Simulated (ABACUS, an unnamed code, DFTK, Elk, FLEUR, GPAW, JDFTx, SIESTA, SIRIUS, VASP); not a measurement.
## KI: 11 runs at one level of theory

```
I K
1.0
     0.00000    3.53277    3.53277
     3.53277    0.00000    3.53277
     3.53277    3.53277    0.00000
I K
1 1
Direct
  0.50000 0.50000 0.50000
  0.00000 0.00000 0.00000
```

Alike in all runs: task equation of state; functional PBEsol; k mesh 7 × 7 × 7; occupations fermi-dirac, width 0.05 eV; no spin polarisation; no spin-orbit coupling.

```json
{"program and potentials": "Elk, all-electron APW+lo, large basis", "plane-wave cutoff (eV)": "-", "notes": "-", "equilibrium volume (Å³/atom)": "43.01", "bulk modulus (GPa)": "12.2"}
{"program and potentials": "SIRIUS, all-electron FP-LAPW, apw+lo standard", "plane-wave cutoff (eV)": "-", "notes": "-", "equilibrium volume (Å³/atom)": "43.01", "bulk modulus (GPa)": "12.5"}
{"program and potentials": "DFTK, PseudoDojo SR PBEsol 0.4.1 standard (PBEsol)", "plane-wave cutoff (eV)": "1007", "notes": "-", "equilibrium volume (Å³/atom)": "42.98", "bulk modulus (GPa)": "12.2"}
{"program and potentials": "ABACUS, PseudoDojo NC SR 0.4.1 PBEsol standard, plane waves", "plane-wave cutoff (eV)": "1007", "notes": "-", "equilibrium volume (Å³/atom)": "42.99", "bulk modulus (GPa)": "12.2"}
{"program and potentials": "JDFTx, PseudoDojo-SR-PBEsol-0.4.1-standard with smoothed tails", "plane-wave cutoff (eV)": "1007", "notes": "-", "equilibrium volume (Å³/atom)": "42.98", "bulk modulus (GPa)": "12.2"}
{"program and potentials": "FLEUR, all-electron, FLAPW", "plane-wave cutoff (eV)": "-", "notes": "-", "equilibrium volume (Å³/atom)": "43.01", "bulk modulus (GPa)": "12.2"}
{"program and potentials": "SIESTA, files PseudoDojo sr-pbesol-0.4.1-standard, DZP (energy shift 0.003 Ry; two zetas on semicore shells; d shell added on K)", "plane-wave cutoff (eV)": "-", "notes": "atomic basis", "equilibrium volume (Å³/atom)": "43.19", "bulk modulus (GPa)": "12.7"}
{"program and potentials": "SIRIUS, PseudoDojo 0.4.1 PBEsol standard (scalar relativistic)", "plane-wave cutoff (eV)": "1030", "notes": "-", "equilibrium volume (Å³/atom)": "42.99", "bulk modulus (GPa)": "12.2"}
{"program and potentials": "unnamed code, all-electron LAPW, scalar-relativistic", "plane-wave cutoff (eV)": "-", "notes": "-", "equilibrium volume (Å³/atom)": "43.01", "bulk modulus (GPa)": "12.2"}
{"program and potentials": "GPAW, PAW data sets generated for this functional", "plane-wave cutoff (eV)": "600", "notes": "-", "equilibrium volume (Å³/atom)": "42.97", "bulk modulus (GPa)": "12.2"}
{"program and potentials": "VASP, PBE PAW files I, K_sv, 520 eV", "plane-wave cutoff (eV)": "520", "notes": "potentials made for PBE", "equilibrium volume (Å³/atom)": "43.18", "bulk modulus (GPa)": "12.1"}
```

The equilibrium volume spans 42.97 (GPAW, PAW data sets generated for this functional) to 43.19 Å³/atom (SIESTA, files PseudoDojo sr-pbesol-0.4.1-standard, DZP (energy shift 0.003 Ry; two zetas on semicore shells; d shell added on K)), with all-electron results at 43.01. The bulk modulus spans 12.1 (VASP, PBE PAW files I, K_sv, 520 eV) to 12.7 GPa (SIESTA, files PseudoDojo sr-pbesol-0.4.1-standard, DZP (energy shift 0.003 Ry; two zetas on semicore shells; d shell added on K)), with all-electron results at 12.2 to 12.5. Rows in atomic bases carry the error of their basis and grid, which can be large.

Differences between rows come from potentials, basis sets and numerical settings, since the functional is the same but for its coding. Runs on potential files found faulty are left out.

Time and hardware (inputs of 2 atoms): PBEsol equation of state in the unnamed code, 36 s on one thread. The hosts were shared, so the times are rough. The unnamed code was a development build.
